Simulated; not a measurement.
Crystal: GaAs.

```
As Ga
1.0
     2.67506    0.00000    0.00000
     0.00000    5.26948    0.00000
     0.00000    0.00000    2.82210
As Ga
1 1
Direct
  0.00000 0.00000 0.00061
  0.00000 0.50000 0.64939
```

Measurements of this composition are mostly on another form, of space group No. 216.

Program: an electronic-structure code. Alike in all runs: potentials or basis built-in PAW; cell as given; cutoff (eV) 420. Hardware: 2 threads of Intel(R) Xeon(R) Platinum 8488C (Sapphire Rapids), with other jobs on the host.

Problem. Order these runs on this cell by their wall time, lowest first.
A. task band structure; level LDA; spin SOC, no magnetisation; k mesh 7 × 4 × 7; smearing fermi-dirac 0.05 eV; points for each segment of the path 14
B. task single point; level PBE; spin off; k mesh 10 × 5 × 9; smearing gaussian 0.011 eV
C. task band structure; level LDA; spin off; k mesh 10 × 5 × 9; smearing fermi-dirac 0.05 eV; points for each segment of the path 14

Solution. B (2.5 s), C (5.7 s), A (12 s).
